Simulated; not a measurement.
**Structures of MnPd: which is lowest?**

Plane-wave DFT with scalar-relativistic PAW potentials, cutoff 420 eV, Γ-centred meshes chosen by cell and gap, Gaussian smearing with energies taken to zero width. Every cell was relaxed (cell and atoms) in a run of its own, within the symmetry of its start. Functional: PBEsol.

Relaxed structures (starts from databases or built by putting these elements on another compound's sites):
A. P4/mmm, 2 atoms in the computed cell, a = 2.951 Å, c = 3.312 Å; sites (symmetry × multiplicity) Mn 4/mmm × 1, Pd 4/mmm × 1; start: database
B. R-3m, 2 atoms in the computed cell, a = 2.811 Å, c = 12.626 Å; sites (symmetry × multiplicity) Mn -3m × 3, Pd -3m × 3; start: built

Problem. Rank them by energy. Could pressure change the order?

Solution.
```csv
structure,group,E − E(lowest) (meV/atom),V (Å³/atom),gap on mesh (eV)
A,P4/mmm,0.0,14.43,0.00
B,R-3m,155,14.40,0.00
```

A is lowest, 155 meV/atom under B. The two lowest differ in volume by under 3 %, too little for a first-order estimate of what pressure does to that pair (other pairs aren't weighed here); with rigid cells even 3 % in favour of the higher one would need about 57 GPa. Other structures may lie lower than all of these, and vibrations aren't counted.

Only parallel moments were tried here. Magnetic cells started from one order each; another order can shift an energy by tens of meV per atom.

Time and hardware: of two timed runs behind this (PBEsol cell relaxation; inputs of 2 atoms), the shorter needed 5.2 min of wall time and the longer 6 min, on one thread of Intel Xeon at 2.5 GHz (Skylake/Cascade Lake), where recorded. Some hosts were shared, so the times are rough. The program was a development build.
